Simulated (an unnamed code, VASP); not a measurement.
## Cross-check of Na27HF27 (start site: H_i (bond centre, by F)) between VASP and the unnamed code

Aim: how closely do two programs agree when they are given the same cell, functional and k mesh? The cell is taken from a series of runs on this material, whose earlier steps may have relaxed, scaled, displaced or heated it; both programs get it as it stands.

Main program and level: unnamed code; plane waves, with VASP 6.6.1 beside it; PBE0 form with 52.6 % exact exchange.

### 1. Set-up

The cell holds 55 atoms: 27 Na, 27 F and 1 H. Its edges and angles: a = 9.816 Å, b = 9.816 Å, c = 9.816 Å, α = 60.0°, β = 60.0°, γ = 60.0°. It derives from NaF (NaF (Fm-3m)). Nearest the centre at fractional (0.417, 0.583, 0.583): Na18 at 1.14 Å, F41 at 1.44 Å, H55 at 1.59 Å, Na15 at 2.53 Å, Na17 at 2.55 Å, F42 at 2.62 Å, Na24 at 2.63 Å, F44 at 2.64 Å. The cell carries charge −1.

Coordinates:

```cif
data_structure
_symmetry_space_group_name_H-M 'P 1'
_symmetry_Int_Tables_number 1
_cell_length_a 9.8164
_cell_length_b 9.8164
_cell_length_c 9.8164
_cell_angle_alpha 60.000
_cell_angle_beta 60.000
_cell_angle_gamma 60.000
_cell_volume 668.87
loop_
_atom_site_label
_atom_site_type_symbol
_atom_site_fract_x
_atom_site_fract_y
_atom_site_fract_z
_atom_site_occupancy
Na1 Na 0.00508 0.00032 0.99791 1
Na2 Na 0.00183 0.00395 0.32932 1
Na3 Na 0.00140 0.00453 0.66600 1
Na4 Na 0.00181 0.33173 0.00154 1
Na5 Na 0.00377 0.33396 0.33152 1
Na6 Na 0.00190 0.33203 0.66571 1
Na7 Na 0.00140 0.66843 0.00210 1
Na8 Na 0.00192 0.66813 0.32962 1
Na9 Na 0.00921 0.66588 0.66348 1
Na10 Na 0.33651 0.00151 0.99909 1
Na11 Na 0.33793 0.00406 0.32954 1
Na12 Na 0.33644 0.00175 0.66407 1
Na13 Na 0.33792 0.33198 0.00162 1
Na14 Na 0.33819 0.33178 0.32935 1
Na15 Na 0.33655 0.33837 0.66284 1
Na16 Na 0.33644 0.66650 0.99933 1
Na17 Na 0.33657 0.66525 0.33598 1
Na18 Na 0.33553 0.66679 0.66433 1
Na19 Na 0.67008 0.00039 0.99797 1
Na20 Na 0.67021 0.00005 0.33268 1
Na21 Na 0.67170 0.00143 0.66397 1
Na22 Na 0.67020 0.33511 0.99762 1
Na23 Na 0.67480 0.33109 0.32867 1
Na24 Na 0.67404 0.33191 0.66558 1
Na25 Na 0.67170 0.66639 0.99901 1
Na26 Na 0.67405 0.66802 0.32947 1
Na27 Na 0.67172 0.66651 0.66408 1
F28 F 0.17173 0.16615 0.16374 1
F29 F 0.17169 0.16641 0.49941 1
F30 F 0.17001 0.16451 0.83329 1
F31 F 0.17169 0.50184 0.16398 1
F32 F 0.15527 0.48490 0.48250 1
F33 F 0.15398 0.48511 0.87974 1
F34 F 0.17002 0.83570 0.16210 1
F35 F 0.15401 0.88215 0.48270 1
F36 F 0.16970 0.83610 0.83367 1
F37 F 0.50724 0.16618 0.16374 1
F38 F 0.50600 0.16415 0.49725 1
F39 F 0.50579 0.16449 0.83335 1
F40 F 0.50600 0.49968 0.16173 1
F41 F 0.55296 0.48366 0.48121 1
F42 F 0.50566 0.50011 0.83331 1
F43 F 0.50579 0.83578 0.16207 1
F44 F 0.50567 0.83574 0.49768 1
F45 F 0.50400 0.83400 0.83158 1
F46 F 0.83629 0.16588 0.16347 1
F47 F 0.83632 0.16601 0.49927 1
F48 F 0.83603 0.16638 0.83500 1
F49 F 0.83631 0.50170 0.16359 1
F50 F 0.83630 0.50183 0.49940 1
F51 F 0.83453 0.49989 0.83328 1
F52 F 0.83604 0.83742 0.16395 1
F53 F 0.83454 0.83570 0.49747 1
F54 F 0.83430 0.83600 0.83357 1
H55 H 0.25518 0.58413 0.58179 1
```

### 2. The unnamed code: single point, PBE0 form with 52.6 % exact exchange

The unnamed code runs on its default PAW (the set named soft_2) files.

With cell and atoms fixed, the geometry can't cause a difference; cores, projectors, grids and the points listed under the comparison can.

Contents of input.yaml:

```yaml
crystal:
  checkpoint: "../qm1.hrelax.run"
  host: checkpoint
total_charge: -1
basis:
  ecutwfc: 420
  xc_grid: 2
hamiltonian:
  xc: { preset: pbe0, exx: 0.526 }
kpoints:
  mp_grid: { grid: [1, 1, 1] }
scf:
  occupations: { method: fixed }
  max_iter: 100
output:
  forces: true
  charged_corrections:
    epsilon: 1.9
    static_epsilon: 5.29
    defect_position: [0.416667, 0.583333, 0.583333]
  eigenvalues: true
checkpoint:
  read: "../qm1.hrelax.run"
  write: "../qm1.hyb2.run"
  compress: false
  write_wavefunctions: false
  write_every: 100000
```

Run with:

```sh
dft run input.yaml --threads 32 --pin off --max-ram 84787MiB --backend cuda --events-out ev --progress --plain --runs-dir out --max-vram 78GiB
```

Numbers of over 12 decimals in the logs are rounded to 6 here.

Log:

```text
Warning: checkpoint.read: hamiltonian.xc differs: saved hse06, current {"exchange":"pbe","correlation":"pbe","exx":{"coeff":0.526,"omega":null}}; the SCF iterates under this deck's functional from the saved state
Warning: checkpoint.read: where the exact-exchange loop starts from the saved orbitals it accepts no state on its first cycle, because this run solves another Hamiltonian than the state is shown to have been converged in: a small first step does not show that the loop stands at its own fixed point
crystal.checkpoint: the structure is that of <dir>, a `relax` run, at its step 2: its result, under hse06 at a charge of -1 e; 55 atoms read, 0 with a starting moment; this deck's functional is {"exchange":"pbe","correlation":"pbe","exx":{"coeff":0.526,"omega":null}}; crystal.structure_sha256 for this input is
Engine: dft, aarch64-unknown-linux-gnu
Pseudopotentials: kind: paw
Pseudopotential: Na, paw, valence charge 9, recommended cutoff 420 eV (normal), Na.paw
Pseudopotential: F, paw, valence charge 7, recommended cutoff 420 eV (normal), F.paw
Pseudopotential: H, paw, valence charge 1, recommended cutoff 420 eV (normal), H.paw
Functional definition: unnamed
  parameter a_1 = 0.526
  exchange = (1 - a_1)*pbe_x + a_1*exact_x
  correlation = pbe_c
davidson cushion auto → on  (no smearing: the cushion is to keep the highest requested band from converging to the state above it; pin scf.eigensolver.cushion to override)
device memory: the entry about to start is reckoned to put 3.8 GiB on a device that reports 166.4 GiB free (of which the cap on the GPU budget leaves the run 78.0 GiB)
GPU FFT provider: cuFFT
GPU libraries: cuBLAS 13.8.1, cuFFT 12.4.0, cuSOLVER 12.3.2
GPU matrix products: emulated (plane waves: as basis.precision tells), large ones in fixed point in workspaces of 1.00 GiB
Crystal: 55 atoms, lattice volume = 668.870 Å³
Basis set: ecut = 420 eV, 13107 PW (Γ), exchange–correlation on 144×144×144 points (8 copies of the dense FFT grid, shifted against one another)
Bands: 272, of which v1, the nominal top of the filled ones, is band 217 counted from 1 (216 counted from 0)
Symmetry: 1 space group operations
Space group: P1 (ITA 1), of the structure as read, at distance tolerance 8.7e-5 Å
k-points: 1
Non-local potential: Na, projectors of the file, l = 0: 3, l = 1: 2, l = 2: 1
Non-local potential: F, projectors of the file, l = 0: 2, l = 1: 2, l = 2: 1
Non-local potential: H, projectors of the file, l = 0: 2, l = 1: 1
PAW form: soft (Blöchl's): semilocal exchange-correlation on the pseudo side does not see the compensation charge
PAW frozen core: Na, regenerated for the run's functional, and the local potential with it (the file was generated under x = pbe(κ = 0.804, μ = 0.219515), c = pbe(β = 0.066725))
PAW frozen core: F, regenerated for the run's functional, and the local potential with it (the file was generated under x = pbe(κ = 0.804, μ = 0.219515), c = pbe(β = 0.066725))
PAW one-centre angular grid: Na, 110 points (default); XC on 64 Gauss nodes
PAW one-centre angular grid: F, 110 points (default); XC on 64 Gauss nodes
PAW one-centre angular grid: H, 110 points (default); XC on 64 Gauss nodes
Initial density: read from a saved state, or passed on in memory by an earlier SCF of this step, an earlier step, the calling program or the single point that the run made first
Initial wavefunctions: those read from a saved state, or passed on in memory by an earlier step or the calling program
GPU buffer pool allocated for 373248 grid points (all kernels)
GPU transforms: local potential and band sums: pruned to the plane-wave sphere, on 72×72×72
Functional: x = 0.474 pbe(κ = 0.804, μ = 0.219515) + 0.526 exact, c = pbe(β = 0.066725)
Exchange kernel: α = 0.5260, full range, Wigner–Seitz truncation, v(0) = 2651.3885 eV·Å³, q-mesh 1×1×1, nearest image of the exchange supercell L = 9.82 Å, pair-density grid 45×45×45, without the augmentation charges, whose exchange is taken in its separable form (sized by the pseudopotential files, 54×54×54 at the most), smooth part of the exact exchange by density-matrix convolution of real orbitals (pair densities
Frozen-core exchange: fock
iter 1 solved again at ethr=5.40e-5 eV; its pass at ethr=1.00e-1 eV (dr2=2.34e-1 eV) is discarded
SCF iter   1: F=—  HF=-62055.439226 eV  |Δ(HF+E_count)|=         —  Δρ=7.56e-3  dr2=3.05e-1  Hψ=1412
preconditioner: auto → none  [insulator: Δε(μ)=6.743 eV  Ē_g=31.571 eV  n_scr=168 (ndim 8)  ℏωp=28.0 eV  f_vac=0.133]
SCF iter   2: F=—  HF=-62055.303809 eV  |Δ(HF+E_count)|=   1.35e-1  Δρ=3.56e-3  dr2=6.93e-2  Hψ=707
SCF iter   3: F=—  HF=-62055.513154 eV  |Δ(HF+E_count)|=   2.09e-1  Δρ=2.12e-3  dr2=3.11e-2  Hψ=835
iter 4 solved again at ethr=1.24e-7 eV; its pass at ethr=5.40e-6 eV (dr2=5.38e-4 eV) is discarded
SCF iter   4: F=—  HF=-62055.501264 eV  |Δ(HF+E_count)|=   1.19e-2  Δρ=3.28e-4  dr2=2.84e-3  Hψ=1358
eigensolver tolerance schedule: the retry pair's looser diagonalisation over-reported the residual by 0.14 of it (diagonalisation noise at 0.14 of the residual, at the tolerance the schedule requests for it); recorded, not acted on — ethr = c·dr2/N_el stays at c = 1.0e-1
SCF iter   5: F=—  HF=-62055.508923 eV  |Δ(HF+E_count)|=   7.66e-3  Δρ=4.72e-4  dr2=1.50e-3  Hψ=827
SCF iter   6: F=-62055.508663 eV  HF=-62055.508739 eV  |Δ(HF+E_count)|=   1.84e-4  Δρ=1.36e-4  dr2=9.47e-5  Hψ=768
SCF 1 stopped early in 6 iterations: F = -62055.508663 eV  dr2 = 9.47e-5
  Residual-converged pass: ⟨swp⟩=3.0  Hψ=757  notcnv=0  max |occ|·‖R‖ = 5.8e-6 eV (tolerance 6.7e-6 eV)  dr2=9.47e-5  dr2_onsite=1.02e-5  max |Δocc| = 0.0e0
  greatest PAW one-centre occupation: 0.999 electrons in one spin orbital (limit 2), on the Na atom at site 44 (counted from 0), in its partial waves of l = 0
hybrid outer 1: dexx = +2.515e-1 eV, tail = 9.14e-4 eV
GPU FFT provider: cuFFT
GPU libraries: cuBLAS 13.8.1, cuFFT 12.4.0, cuSOLVER 12.3.2
GPU matrix products: emulated (plane waves: as basis.precision tells), large ones in fixed point in workspaces of 1.00 GiB
Initial density: handed on by an earlier stage of this run
Initial wavefunctions: those handed on with the density
GPU buffer pool allocated for 373248 grid points (all kernels)
GPU transforms: local potential and band sums: pruned to the plane-wave sphere, on 72×72×72
Exchange kernel: α = 0.5260, full range, Wigner–Seitz truncation, v(0) = 2651.3885 eV·Å³, q-mesh 1×1×1, nearest image of the exchange supercell L = 9.82 Å, pair-density grid 45×45×45, without the augmentation charges, whose exchange is taken in its separable form (sized by the pseudopotential files, 54×54×54 at the most), smooth part of the exact exchange by density-matrix convolution of real orbitals (pair densities
Frozen-core exchange: fock
SCF iter   1: F=—  HF=-62055.509375 eV  |Δ(HF+E_count)|=         —  Δρ=1.08e-4  dr2=3.20e-5  Hψ=681
preconditioner: auto → none  [insulator: Δε(μ)=6.735 eV  Ē_g=31.492 eV  n_scr=168 (ndim 8)  ℏωp=28.0 eV  f_vac=0.161]
SCF iter   2: F=—  HF=-62055.509390 eV  |Δ(HF+E_count)|=   1.54e-5  Δρ=5.68e-5  dr2=8.24e-6  Hψ=765
SCF iter   3: F=—  HF=-62055.509391 eV  |Δ(HF+E_count)|=   7.68e-7  Δρ=3.60e-5  dr2=5.29e-6  Hψ=897
SCF iter   4: F=—  HF=-62055.509389 eV  |Δ(HF+E_count)|=   2.22e-6  Δρ=1.72e-5  dr2=1.10e-6  Hψ=602
SCF iter   5: F=—  HF=-62055.509388 eV  |Δ(HF+E_count)|=   5.95e-7  Δρ=1.78e-6  dr2=1.07e-8  Hψ=709
SCF iter   6: F=—  HF=-62055.509388 eV  |Δ(HF+E_count)|=   5.54e-9  Δρ=6.48e-7  dr2=1.72e-9 sched 2.28e-12)  Hψ=748
SCF iter   7: F=-62055.509388 eV  HF=-62055.509388 eV  |Δ(HF+E_count)|=  6.18e-10  Δρ=2.06e-7  dr2=1.98e-10 sched 1.00e-12)  Hψ=609
SCF 2 converged in 7 iterations: F = -62055.509388 eV  dr2 = 1.98e-10
  Residual-converged pass: ⟨swp⟩=3.0  Hψ=646  notcnv=0  max |occ|·‖R‖ = 2.3e-7 eV (tolerance 2.7e-7 eV)  dr2=1.92e-10  dr2_onsite=2.21e-11  max |Δocc| = 0.0e0
hybrid outer 2: dexx = +3.092e-5 eV, tail = 8.01e-7 eV, Δε = 8.28e-3 eV (about 2.88e-4 eV left of the loop's levels), ΔF = 2.74e-3 eV/Å (tail 9.91e-4)
hybrid SCF converged: 2 outer / 13 inner (+0 warm-up), last move |dexx| = 3.09e-5 eV, tail = 8.01e-7 eV
Stability not checked: this state was not tested for a lower state beside it, because the functional holds exact exchange (a hybrid, or Hartree-Fock), whose exchange loop this test does not read (fock_operator; see scf.lower_state_search)
Free energy (F): -62055.509394 eV
Frozen-core exchange: fock
Harris-Foulkes:  -62055.509394 eV  (|F-HF|=1.46e-10)
Internal energy: -62055.509394 eV  (E = F + TS)
E sigma→0 (E₀):  -62055.509394 eV
Fermi energy:    2.620124 eV
--- Per-component energies (eV) ---
  E_band       = -9210.217880
  E_kinetic    = 9044.956659
  E_local      = -45932.299772  (includes V_loc(G=0)·N_el)
  E_nonlocal   = 5038.554491
  E_hartree    = 16400.355679
  E_xc         = -1684.773900
  E_vxc        = -2160.632276  (∫ρ·V_xc dr)
  E_exx        = -4376.656904  (= α·E_x^exact, valence–valence)
  E_paw        = -9763.428444  (= ΣΔE_a)
  E_vpaw       = 751.745645  (= ΣTr[D̂ρ^β])
  E_aug_tail   = 0.052410  (compensation charges beyond the density's cutoff)
  E_ewald      = -30778.795667
  E_core_change = -3.473928  (= ΣΔE_core)
  E_smearing   = -0.000000  (= −TS)
  E_closure    = -0.000018  (closes the sum)
  E_deformation_potential = -13.034206  (in the stress; not in F)
  Σ components = -62055.509394   (vs F -62055.509394, Δ=0.00e0)
--- Forces (eV/Å), atoms counted from 1 ---
  atom   1  Na    -0.00255687     0.00249530     0.00255820
  atom   2  F     -0.00834792     0.00012076     0.00012126
  atom   3  Na     0.01583234     0.06404774     0.01514725
  atom   4  F     -0.00091348     0.00789123    -0.00022700
  atom   5  Na    -0.06559965    -0.01434006     0.01503962
  atom   6  F     -0.00577648     0.00595721    -0.02874100
  [... 49 more lines of this table ...]
  max |Σ_I F_I| component: 2.03e-4 eV/Å
--- Charged-cell corrections in eV (Makov–Payne, q = -1.000 e, ε = 1.900 of the electrons, 5.290 with the ions) ---
  F (periodic)     = -62055.509394  (uncorrected; the corrections below are reported, never added to it)
  E_corr1          = +1.251489  (monopole, q²α_M/2εL)
  F Makov-Payne    = n/a  (the rows are of the electrons' constant alone; dft place-levels tells what screens the charge)
  no potential alignment in this run, which stands beside a crystal: run the host's input off dft write-host-input, and read the two finished runs by dft place-levels (neither reads a slab, a wire or a sheet, whose cell leaves a vacuum)
--- Band table (eV) ---
  k-point 0: bands = ["-57.2343", "-57.2304", "-57.2302", "-57.2301", "-57.1722", "-57.1689", "-57.1683", "-57.1676", "-57.1660", "-57.1659", "-57.1292", "-56.8613", "-56.8587", "-56.8573", "-56.8569"
```

It took 4.3 s on 1 × NVIDIA GB200 (shared by up to 2 runs) with 32 threads of Arm Neoverse V2, shared host; peak memory 1.4 GiB.

The column dr2 measures how far the density is from self-consistency, as an energy; F and HF (Harris–Foulkes) agree once it is small.

(Part 1 of 2 ends here.)

[Lines on the potential files, build, host, timing and source positions are cut from VASP's logs without a mark.]

[Logs are printed without paths, hosts, clocks, repeated set-up lines and the standing remarks that a program may print on its own settings, such as how far it seeks lower states.]

[Hosts, paths, dates, database ids (printed as entryN), source tags and the programs' standing remarks are cut or masked in the printed files.]

[VASP runs that did not converge can be left out without a line of their own.]
